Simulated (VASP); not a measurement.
**PbS (Galena) with LDA: from relaxation to properties**

How well does LDA reproduce what experiment finds for PbS (Galena)? The cell is relaxed first, and properties follow on it. The steps: full relaxation (LDA), second relaxation, single point with fields (LDA), band structure (LDA), total and projected DOS (LDA), volume scan with LDA, fit for LDA, vibrations at Γ (LDA), field gradients at the nuclei (LDA) and bands along the symmetry lines (LDA), changed input. The start is a cell from a database of measured crystal structures.

Calculated with VASP 6.6.1; LDA; plane waves and PAW (Pb_d, S).

**Measured values to reproduce.**

“The high-pressure alpha/beta phase transition in lead sulphide (PbS): X-ray powder diffraction and quantum mechanical calculations” (2002, arxiv:cond-mat/0210013) reports for PbS, alpha, rock salt (B1), by angle-dispersive powder XRD in DAC, EOS fit (CVT-grown crystals, methanol/ethanol medium, NaCl pressure standard): bulk modulus (b0 from Birch-Murnaghan EOS fit) 51 ± 1.2 GPa [zero-pressure value from EOS fit to compression data].

This is a report of a sequence of runs, with most program output left out.

The database entry behind the starting cell differs from later determinations by our own check (about 0.1 % short), so it need not match the best structure at ambient conditions.

## (1) The structure

Before any relaxation, the start is as follows. It takes space group Fm-3m (No. 225, cubic). The conventional cell has a = 5.931 Å, b = 5.931 Å, c = 5.931 Å, α = 90.00°, β = 90.00°, γ = 90.00°. Nearest to Pb lie 6 S at 2.97 Å. Nearest to S lie 6 Pb at 2.97 Å. Farther neighbours and most contacts between anions are not listed.

Structure file:

```cif
data_structure
_symmetry_space_group_name_H-M 'Fm-3m'
_symmetry_Int_Tables_number 225
_cell_length_a 5.9315
_cell_length_b 5.9315
_cell_length_c 5.9315
_cell_angle_alpha 90.000
_cell_angle_beta 90.000
_cell_angle_gamma 90.000
_cell_volume 208.69
loop_
_atom_site_label
_atom_site_type_symbol
_atom_site_symmetry_multiplicity
_atom_site_Wyckoff_symbol
_atom_site_fract_x
_atom_site_fract_y
_atom_site_fract_z
_atom_site_occupancy
Pb1 Pb 4 a 0.00000 0.00000 0.00000 1
S1 S 4 b 0.50000 0.00000 0.00000 1
```

## (2) Full relaxation (LDA)

The start need not lie at this functional's minimum. ISIF = 3 frees volume, shape and positions, and EDIFFG sets the threshold on forces and stress at which the search stops. LDA, the lowest rung, knows the local density alone.

Contents of INCAR:

```
SYSTEM = PbS
PREC = Accurate
ENCUT = 400
EDIFF = 1E-06
NELM = 100
ISMEAR = 0
SIGMA = 0.05
LREAL = .FALSE.
ALGO = Normal
GGA = CA
NBANDS = 16
LORBIT = 11
LWAVE = .FALSE.
LCHARG = .FALSE.
KPAR = 2
IBRION = 2
NSW = 60
ISIF = 3
EDIFFG = -0.01
```

Contents of POSCAR:

```
PbS
1.0
    0.0000000000      2.9657500000      2.9657500000
    2.9657500000      0.0000000000      2.9657500000
    2.9657500000      2.9657500000      0.0000000000
Pb S
1 1
Direct
    0.0000000000      0.0000000000      0.0000000000
    0.5000000000      0.5000000000      0.5000000000
```

Contents of KPOINTS:

```
Automatic mesh
0
Gamma
7 7 7
0 0 0
```

PAW data sets: Pb_d and S (LDA family, release 64).

Command:

```
$ mpirun -np 2 vasp_std
```

It took 11 s on 2 MPI ranks of AMD EPYC 7R43, shared host; peak memory 0.22 GiB; 19 s of CPU time.

The gap is read on the k-mesh alone, so it is an upper bound where the band edges lie off the mesh. The run keeps the 48 symmetry operations of its start, so it cannot find a distortion of lower symmetry.

Step by step:

```
step  energy less that of the first step (eV)  largest force (eV/Å)  pressure (GPa)  volume (Å³)
   1                                   0.0000                0.0000           -2.61        52.17
   2                                  -0.0154                0.0000            1.26        49.02
   3                                  -0.0189                0.0000            0.02        49.93
```

```
conventional cell, symmetrised  before  after  change
                         a (Å)   5.931  5.845  -1.4 %
                         b (Å)   5.931  5.845  -1.4 %
                         c (Å)   5.931  5.845  -1.4 %
              volume (Å³/atom)   26.09  24.97  -4.3 %
```

The relaxed structure:

```
Pb S
1.0
     0.00000    2.92275    2.92275
     2.92275    0.00000    2.92275
     2.92275    2.92275    0.00000
Pb S
1 1
Cartesian
  0.0000 0.0000 0.0000
  2.9227 2.9227 2.9227
```

This step gave:

| Quantity | Value |
| --- | --- |
| electrons | 20 |
| bands | 16 |
| irreducible k-points | 20 |
| symmetry operations | 48 |
| free energy (TOTEN) | -10.00 eV |
| Fermi energy | 6.143 eV |
| pressure | 0.02262 GPa |
| metallic | no |
| valence top at k | 0.4286, 0, 0 |
| conduction bottom at k | 0.4286, 0, 0 |
| least direct gap at k | 0.4286, 0, 0 |
| SCF cycles over all ionic steps | 26 |
| gap on the k-mesh | 0.8474 eV |
| least direct gap on the k-mesh | 0.8474 eV |

It ends with forces that vanish by symmetry and a pressure of 0.02 GPa. The volume lies -4.3 % from that of the database's start, which holds the thermal and zero-point expansion of its experiment. LDA is known to overbind.

## (3) Second relaxation

The basis stayed that of the start cell while the cell moved. A rerun from the cell reached resets it; the error of the finite cutoff stays.

INCAR is that of step 2.

Contents of POSCAR:

```
PbS
1.0
    0.0000000000      2.9227492071      2.9227492071
    2.9227492071      0.0000000000      2.9227492071
    2.9227492071      2.9227492071      0.0000000000
Pb S
1 1
Direct
    0.0000000000      0.0000000000      0.0000000000
    0.5000000000      0.5000000000      0.5000000000
```

KPOINTS is that of step 2.

Command:

```
$ mpirun -np 2 vasp_std
```

Elapsed: 5.8 s, on 2 MPI ranks; peak memory 0.21 GiB.

Little changed from the start: no atom moved by 0.005 Å and no cell edge by 0.1 %.

This step gave:

```yaml
fermi_energy: 6.145 eV
pressure: -0.04374 GPa
scf_cycles_over_all_ionic_steps: 12
gap_on_the_k_mesh: 0.8473 eV
least_direct_gap_on_the_k_mesh: 0.8473 eV
```

It ends with forces that vanish by symmetry and a pressure of -0.04 GPa. The volume moved by under 0.01 %: the run met its threshold at the first step.

## (4) Single point with fields (LDA)

A single point on the relaxed cell gives a clean self-consistent state, with density, ELF and potential written out.

INCAR: that of step 3 with these lines changed.

```diff
@@ -13,7 +13,5 @@
 LWAVE = .FALSE.
-LCHARG = .FALSE.
-KPAR = 2
-IBRION = 2
-NSW = 60
-ISIF = 3
-EDIFFG = -0.01
+LCHARG = .TRUE.
+ISIF = 2
+LELF = .TRUE.
+LVHAR = .TRUE.
```

POSCAR is that of step 3.

KPOINTS is that of step 3.

Command:

```
$ mpirun -np 2 vasp_std
```

Wall time 6.4 s (2 MPI ranks); peak memory 0.18 GiB; 11 s of CPU time.

This step gave:

```
SCF cycles : 12
```

Valence electrons inside each PAW sphere by angular momentum. Sphere charges, by row:

```
atom  s (e)  p (e)  d (e)  tot (e)
 Pb1  1.479  0.553  9.845    11.88
  S2  1.354  2.322      0    3.676
```

Electrostatic potential energy in the ac plane of the conventional cell at fractional y = 0.000, with atoms of Pb and S within 0.2 Å of it. With pseudopotentials it is smooth inside the atoms' cores, unlike the true potential.

Ten even steps from '_' (-91 eV) to '@' (3 eV), each cell a mean:
```
__::**@@@@@@++..__--%%@@@@##--__
--++%%@@@@@@%%++==##@@@@@@%%**--
##%%@@@@@@@@@@@@@@@@@@@@@@@@%%##
@@@@@@@@@@@@@@@@@@@@@@@@@@@@@@@@
@@@@@@@@@@@@@@@@@@@@@@@@@@@@@@@@
##%%@@@@@@@@%%**++##%%@@@@@@@@%%
::++%%@@@@%%++::..--##@@@@@@##--
__::##@@@@##--____..++@@@@@@==__
__--%%@@@@##--____::**@@@@@@++..
==##@@@@@@%%**----++%%@@@@@@%%++
@@@@@@@@@@@@%%####%%@@@@@@@@@@@@
@@@@@@@@@@@@@@@@@@@@@@@@@@@@@@@@
@@@@@@@@@@@@@@@@@@@@@@@@@@@@@@@@
++##%%@@@@@@@@%%##%%@@@@@@@@%%**
..--##@@@@@@##--::++%%@@@@%%++::
__..++@@@@@@==____::##@@@@##--__
```
Columns run along a (5.8 Å; values clipped at the 3rd and 97th percentile), rows up along c (5.8 Å), edges of the conventional cell, whose origin can differ from the input's. Atoms in or near the plane, at fractional coordinates: Pb at (0.00, 0.00), Pb at (0.50, 0.50), S at (0.50, 0.00), S at (0.00, 0.50).

Valence density in the ac plane of the conventional cell at fractional y = 0.000, with atoms of Pb and S within 0.2 Å of it. It is the smooth field of the valence electrons, not physical close to the nuclei.

Ten even steps from '_' (0.1 e/Å³) to '@' (7.4 e/Å³), each cell a mean:
```
%%++..______....__..________--##
--::__________......________..--
..______________________________
________________________________
________________________________
..____________..::..____________
....________::++**--..______....
__....____..--%%@@**::______..__
__..________--##%%++..______....
....________..----::__________..
________________..______________
________________________________
________________________________
::..____________..____________..
**--..______........________::++
@@**::______..____....____..--%%
```
Columns run along a (5.8 Å), rows up along c (5.8 Å), edges of the conventional cell, whose origin can differ from the input's. Atoms in or near the plane, at fractional coordinates: Pb at (0.00, 0.00), Pb at (0.50, 0.50), S at (0.50, 0.00), S at (0.00, 0.50).

ELF in the ac plane of the conventional cell at fractional y = 0.000, with atoms of Pb and S within 0.2 Å of it. It is the smooth field of the valence electrons, not physical close to the nuclei.

Ten even steps from '0' (0.07) to '9' (0.84), each cell a mean:
```
1253489769962431
3442379999951353
4421147898620134
2210013443200012
6531012332100256
9973124544312699
8995244223423899
4896243132434996
6996243112534897
9995135334423799
9862013444211478
4320001222100134
3210025665310123
4431269999731245
2342389989952442
3243499648962431
```
Columns run along a (5.8 Å), rows up along c (5.8 Å), edges of the conventional cell, whose origin can differ from the input's. Atoms in or near the plane, at fractional coordinates: Pb at (0.00, 0.00), Pb at (0.50, 0.50), S at (0.50, 0.00), S at (0.00, 0.50).

In this run the pressure is -0.04 GPa, small enough to go on.

## (5) Band structure (LDA)

The mesh alone shows little of the dispersion and can miss band extrema, so KPOINTS_OPT adds a path through the symmetry points after the self-consistent cycle.

Contents of INCAR:

```
SYSTEM = PbS
PREC = Accurate
ENCUT = 400
EDIFF = 1E-06
NELM = 100
ISMEAR = 0
SIGMA = 0.05
LREAL = .FALSE.
ALGO = Normal
GGA = CA
NBANDS = 22
LORBIT = 11
LWAVE = .FALSE.
LCHARG = .FALSE.
KPAR = 2
```

POSCAR is that of step 4.

KPOINTS is that of step 4.

Contents of KPOINTS_OPT:

```
Line mode
16
Line-mode
Reciprocal
  0.00000000   0.00000000   0.00000000 GAMMA
  0.50000000   0.00000000   0.50000000 X

  0.50000000   0.00000000   0.50000000 X
  0.50000000   0.25000000   0.75000000 W

  0.50000000   0.25000000   0.75000000 W
  0.37500000   0.37500000   0.75000000 K

  0.37500000   0.37500000   0.75000000 K
  0.00000000   0.00000000   0.00000000 GAMMA

  0.00000000   0.00000000   0.00000000 GAMMA
  0.50000000   0.50000000   0.50000000 L

  0.50000000   0.50000000   0.50000000 L
  0.62500000   0.25000000   0.62500000 U

  0.62500000   0.25000000   0.62500000 U
  0.50000000   0.25000000   0.75000000 W

  0.50000000   0.25000000   0.75000000 W
  0.50000000   0.50000000   0.50000000 L

  0.50000000   0.50000000   0.50000000 L
  0.37500000   0.37500000   0.75000000 K

  0.62500000   0.25000000   0.62500000 U
  0.50000000   0.00000000   0.50000000 X
```

Command:

```
$ mpirun -np 2 vasp_std
```

Wall time 39 s (2 MPI ranks); peak memory 0.23 GiB; 68 s of CPU time.

Spin-orbit coupling is off here; with elements this heavy it splits and shifts levels by tenths of an eV or more.

Numbers from this step:

* bands: 22
* Fermi energy: 6.167 eV
* least gap on mesh and path: 0.04030 eV
* least direct gap on mesh and path: 0.04030 eV
* valence top at k: 0.5, 0.5, 0.5
* conduction bottom at k: 0.5, 0.5, 0.5
* least direct gap at k: 0.5, 0.5, 0.5

The electronic bands at the labelled points (eV, zero at the valence-band top; v1 is the highest filled band, c1 the lowest empty one):

```
          point     v4     v3     v2     v1    c1    c2    c3    c4
              Γ  -6.05  -2.44  -2.44  -2.44  5.15  5.15  5.15  6.48
0.53 of the way  -7.48  -3.23  -3.23  -2.25  2.52  4.26  4.87  4.87
              X  -7.40  -5.70  -3.81  -3.81  3.48  5.55  5.67  5.67
0.53 of the way  -7.93  -5.44  -4.20  -2.54  3.72  3.83  5.19  6.41
              W  -8.26  -4.87  -4.87  -1.15  1.97  4.50  4.50  8.07
0.47 of the way  -8.28  -5.14  -4.25  -1.69  2.47  4.15  4.82  6.95
              K  -8.31  -5.25  -3.27  -2.75  3.16  4.03  4.97  6.03
0.53 of the way  -7.81  -3.33  -1.94  -0.76  1.40  2.39  3.95  7.25
              Γ  -6.05  -2.44  -2.44  -2.44  5.15  5.15  5.15  6.48
0.53 of the way  -7.84  -2.24  -2.24  -1.21  1.96  2.86  2.86  6.69
              L  -9.25  -2.00  -2.00   0.00  0.04  1.68  1.68  8.48
0.53 of the way  -8.91  -3.86  -2.61  -1.66  1.72  2.69  3.88  7.49
              U  -8.31  -5.25  -3.27  -2.75  3.16  4.03  4.97  6.03
0.47 of the way  -8.29  -5.17  -4.13  -1.83  2.60  4.12  4.85  6.78
              W  -8.26  -4.87  -4.87  -1.15  1.97  4.50  4.50  8.07
0.47 of the way  -8.81  -3.93  -3.50  -1.13  1.36  3.41  4.04  7.83
              L  -9.25  -2.00  -2.00   0.00  0.04  1.68  1.68  8.48
0.47 of the way  -8.99  -3.57  -2.50  -1.45  1.45  2.49  3.61  7.68
              K  -8.31  -5.25  -3.27  -2.75  3.16  4.03  4.97  6.03
      jump to U  -8.31  -5.25  -3.27  -2.75  3.16  4.03  4.97  6.03
0.47 of the way  -7.76  -5.57  -3.65  -3.44  3.58  5.08  5.37  5.50
              X  -7.40  -5.70  -3.81  -3.81  3.48  5.55  5.67  5.67
```

Of the projections kept (Pb, S), the largest for each band there; the rest of the weight can lie on other orbitals:

```
point       v4      v3      v2      v1       c1       c2       c3       c4
    Γ  Pb 0.63  S 0.87  S 0.87  S 0.87  Pb 0.87  Pb 0.87  Pb 0.87  Pb 1.00
    X  Pb 0.92  S 0.62  S 0.74  S 0.74  Pb 1.00   S 0.69  Pb 0.61  Pb 0.61
    W  Pb 0.94  S 0.66  S 0.66  S 0.79  Pb 0.89   S 0.68   S 0.68  Pb 0.79
    K  Pb 0.92  S 0.64  S 0.77  S 0.57   S 0.54  Pb 0.69   S 0.68  Pb 0.88
    Γ  Pb 0.63  S 0.87  S 0.87  S 0.87  Pb 0.87  Pb 0.87  Pb 0.87  Pb 1.00
    L  Pb 0.88  S 0.94  S 0.94  S 0.60  Pb 0.70  Pb 1.00  Pb 1.00   S 0.65
```

The path lowers the gap by 0.81 eV against the mesh alone, so a band edge lies off the mesh.

## (6) Total and projected DOS (LDA)

Here the states are counted by energy and projected on the atoms. The mesh is finer than in the run before.

INCAR: that of step 5 with these lines changed.

```diff
@@ -5,3 +5,3 @@
 NELM = 100
-ISMEAR = 0
+ISMEAR = -5
 SIGMA = 0.05
@@ -15 +15,2 @@
 KPAR = 2
+NEDOS = 2001
```

POSCAR is that of step 5.

Contents of KPOINTS:

```
Automatic mesh
0
Gamma
10 10 10
0 0 0
```

Command:

```
$ mpirun -np 2 vasp_std
```

It took 16 s on 2 MPI ranks; peak memory 0.24 GiB; 28 s of CPU time.

This step gave:

| Item | Value |
| --- | --- |
| irreducible k-points | 47 |
| free energy (TOTEN) | -9.998 eV |
| Fermi energy | 6.248 eV |
| pressure | 0.07535 GPa |
| valence top at k | 0.5, 0, 0 |
| conduction bottom at k | 0.5, 0, 0 |
| least direct gap at k | 0.5, 0, 0 |
| gap on the k-mesh | 0.03730 eV |
| least direct gap on the k-mesh | 0.03730 eV |

The density of states has structure finer than the step of the table below, so its rows give means over 1 eV, whole bins alone (the curve runs from -12.0 to 7.96 eV). Peaks (eV: height): total -8.6: 2.00, -2.5: 2.16, -1.3: 1.70, 3.9: 3.73; S p -8.6: 0.119, -2.5: 0.928, -1.3: 0.684, 3.9: 0.720; Pb p -3.7: 0.204, 3.9: 0.873; Pb s -8.6: 1.12, -1.1: 0.222; S s -7.8: 0.109, -1.1: 0.0166, 1.3: 0.0671.

States under -12.0 eV and over 8.0 eV are left out. The density of states by energy, zero at the valence-band top; means over each step; values in states/eV/cell:

```
energy (eV)   total      S p     Pb p     Pb s      S s
        -10       0        0        0        0        0
         -9   0.717   0.0455  0.00203    0.397   0.0215
         -8    1.11   0.0570  0.00439    0.613   0.0907
         -7   0.160  0.00741   6.8e-4   0.0767   0.0343
         -6  0.0232  0.00294  0.00161  0.00630  0.00335
         -5   0.512    0.138   0.0700  0.00722  0.00128
         -4    1.29    0.415    0.154   0.0170  0.00596
         -3    1.83    0.703    0.163   0.0346  0.00898
         -2    1.32    0.546   0.0770   0.0807  0.00890
         -1    1.03    0.400   0.0517    0.156   0.0116
          0  0.0277  0.00591  0.00409  0.00331  0.00141
          1   0.540   0.0464    0.153  0.00705   0.0392
          2    1.21    0.109    0.416   0.0120   0.0475
          3    1.40    0.189    0.447   0.0163   0.0155
          4    2.22    0.444    0.541   0.0151  0.00589
          5   0.716    0.188    0.185  0.00257  0.00177
          6   0.719   0.0545    0.154  0.00476  0.00339
          7   0.903   0.0252    0.120  0.00615  0.00563
```

The gap on this mesh is 0.04 eV. In the top eV of the valence band the largest shares in the PAW spheres are S p 37 %, Pb s 18 % and Pb p 5 %; in the lowest eV of the conduction band, Pb p 26 %, S p 9 % and S s 8 %. The rest lies in smaller channels or between the spheres.

## (7) Volume scan with LDA, volume scale 0.94

An equation of state needs energies on both sides of the minimum, all on one mesh and cutoff.

Contents of INCAR:

```
SYSTEM = PbS
PREC = Accurate
ENCUT = 400
EDIFF = 1E-06
NELM = 100
ISMEAR = 0
SIGMA = 0.05
LREAL = .FALSE.
ALGO = Normal
GGA = CA
NBANDS = 16
LORBIT = 11
LWAVE = .FALSE.
LCHARG = .FALSE.
KPAR = 2
ISIF = 2
```

Contents of POSCAR:

```
PbS
1.0
    0.0000000000      2.8630845225      2.8630845225
    2.8630845225      0.0000000000      2.8630845225
    2.8630845225      2.8630845225      0.0000000000
Pb S
1 1
Direct
    0.0000000000      0.0000000000      0.0000000000
    0.5000000000      0.5000000000      0.5000000000
```

Contents of KPOINTS:

```
Automatic mesh
0
Gamma
7 7 7
0 0 0
```

Command:

```
$ mpirun -np 2 vasp_std
```

Elapsed: 6 s, on 2 MPI ranks; peak memory 0.21 GiB.

The scan keeps the cell's shape and the fractional positions fixed.

This step gave:

```yaml
bands: 16
irreducible_k_points: 20
free_energy_toten: -9.962 eV
fermi_energy: 6.931 eV
pressure: 4.499 GPa
valence_top_at_k: 0.4286, 0, 0
conduction_bottom_at_k: 0.4286, 0, 0
least_direct_gap_at_k: 0.4286, 0, 0
gap_on_the_k_mesh: 0.8566 eV
least_direct_gap_on_the_k_mesh: 0.8566 eV
```

The pressure here is 4.50 GPa.

## (8) Volume scan with LDA, volume scale 0.96

INCAR is that of step 7.

Contents of POSCAR:

```
PbS
1.0
    0.0000000000      2.8832477539      2.8832477539
    2.8832477539      0.0000000000      2.8832477539
    2.8832477539      2.8832477539      0.0000000000
Pb S
1 1
Direct
    0.0000000000      0.0000000000      0.0000000000
    0.5000000000      0.5000000000      0.5000000000
```

KPOINTS is that of step 7.

Command:

```
$ mpirun -np 2 vasp_std
```

Elapsed: 6 s, on 2 MPI ranks; peak memory 0.21 GiB.

This step gave:

| Property | Result |
| --- | --- |
| free energy (TOTEN) | -9.985 eV |
| Fermi energy | 6.662 eV |
| pressure | 2.824 GPa |
| gap on the k-mesh | 0.8453 eV |
| least direct gap on the k-mesh | 0.8453 eV |

The pressure falls from 4.50 to 2.82 GPa.

The run ends at a pressure of 2.82 GPa.

## (9) Volume scan with LDA, volume scale 0.98

INCAR is that of step 8.

Contents of POSCAR:

```
PbS
1.0
    0.0000000000      2.9031328496      2.9031328496
    2.9031328496      0.0000000000      2.9031328496
    2.9031328496      2.9031328496      0.0000000000
Pb S
1 1
Direct
    0.0000000000      0.0000000000      0.0000000000
    0.5000000000      0.5000000000      0.5000000000
```

KPOINTS is that of step 8.

Command:

```
$ mpirun -np 2 vasp_std
```

The job ended after 6 s (2 MPI ranks; peak memory 0.21 GiB; 9.5 s of CPU time).

The pressure falls from 2.82 to 1.31 GPa.

The run ends at a pressure of 1.31 GPa.

## (10) Volume scan with LDA, volume scale 1

INCAR is that of step 9.

Contents of POSCAR:

```
PbS
1.0
    0.0000000000      2.9227492071      2.9227492071
    2.9227492071      0.0000000000      2.9227492071
    2.9227492071      2.9227492071      0.0000000000
Pb S
1 1
Direct
    0.0000000000      0.0000000000      0.0000000000
    0.5000000000      0.5000000000      0.5000000000
```

KPOINTS is that of step 9.

Command:

```
$ mpirun -np 2 vasp_std
```

Run time: 6.2 s. Hardware: 2 MPI ranks; peak memory 0.22 GiB; 10 s of CPU time.

The pressure falls from 1.31 to -0.04 GPa.

The run ends at a pressure of -0.04 GPa.

## (11) Volume scan with LDA, volume scale 1.02

INCAR is that of step 10.

Contents of POSCAR:

```
PbS
1.0
    0.0000000000      2.9421057262      2.9421057262
    2.9421057262      0.0000000000      2.9421057262
    2.9421057262      2.9421057262      0.0000000000
Pb S
1 1
Direct
    0.0000000000      0.0000000000      0.0000000000
    0.5000000000      0.5000000000      0.5000000000
```

KPOINTS is that of step 10.

Command:

```
$ mpirun -np 2 vasp_std
```

Wall time 6.2 s (2 MPI ranks); peak memory 0.21 GiB; 10 s of CPU time.

The pressure falls from -0.04 to -1.27 GPa.

The run ends at a pressure of -1.27 GPa.

## (12) Volume scan with LDA, volume scale 1.04

INCAR is that of step 11.

Contents of POSCAR:

```
PbS
1.0
    0.0000000000      2.9612108442      2.9612108442
    2.9612108442      0.0000000000      2.9612108442
    2.9612108442      2.9612108442      0.0000000000
Pb S
1 1
Direct
    0.0000000000      0.0000000000      0.0000000000
    0.5000000000      0.5000000000      0.5000000000
```

KPOINTS is that of step 11.

Command:

```
$ mpirun -np 2 vasp_std
```

The job ended after 6.4 s (2 MPI ranks; peak memory 0.2 GiB).

The pressure falls from -1.27 to -2.37 GPa.

The run ends at a pressure of -2.37 GPa.

[end of part 1 of 2]

[Lines on the potential files, build, host, timing and source positions are cut from VASP's logs without a mark.]

[Logs are printed without paths, hosts, clocks, repeated set-up lines and the standing remarks that a program may print on its own settings, such as how far it seeks lower states.]

[Hosts, paths, dates, database ids (printed as entryN), source tags and the programs' standing remarks are cut or masked in the printed files.]

[A measured line is paired with the nearest computed mode of its activity, which favours agreement.]

[In band tables of VASP the shares of atoms and orbitals are scaled to a sum of 1 inside the atoms' spheres.]
